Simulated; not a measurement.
Moments of LiMnAs against volume

Method: DFT PBE, scalar-relativistic, plane waves, PAW.

```
Li Mn As
1.0
     4.26300    0.00000    0.00000
     0.00000    4.26300    0.00000
     0.00000    0.00000    6.17900
Li Mn As
2 2 2
Direct
  0.00000 0.00000 0.50000
  0.50000 0.50000 0.50000
  0.00000 0.00000 0.00000
  0.50000 0.50000 0.00000
  0.00000 0.50000 0.75800
  0.50000 0.00000 0.24200
```

| Quantity | Value |
| --- | --- |
| plane-wave cutoff | 420 eV |
| Γ-centred k-mesh | 8×8×6 |
| occupation rule | Gaussian smearing, 0.1 eV |
| list of starting moments (μB, in atom order) | 0 0 4 4 0 0 |
| check for lower electronic states after the SCF | off |

The cell is scaled evenly at fixed fractional positions, V₀ being the volume of the cell shown; start: ferromagnetic. The states are those that the runs reached from these starts; a lower one can exist. Energies are extrapolated to zero smearing.

Site moments are spin moments in atom-centred spheres that scale with the neighbour distance.

```csv
V/V₀,E above lowest (meV/atom),P (GPa),cell moment (μB),site moments (μB)
0.800,8.8,1.8,3.69,"Mn +1.85 (×2), As -0.08 (×2)"
0.860,7.7,1.9,6.25,"Mn +2.93 (×2), As -0.07 (×2)"
0.920,0.0,0.0,7.33,"Mn +3.38 (×2), As -0.06 (×2)"
0.960,3.4,-1.3,7.80,Mn +3.58 (×2)
1.000,12.2,-2.4,8.23,Mn +3.75 (×2)
1.040,25.8,-3.4,8.59,Mn +3.89 (×2)
1.100,53.7,-4.5,9.07,Mn +4.07 (×2)
1.180,102.1,-5.9,9.52,Mn +4.24 (×2)
```

Cost: 8 runs of about 5 core-minutes in all, on Intel Xeon (Ice Lake) (shared hosts).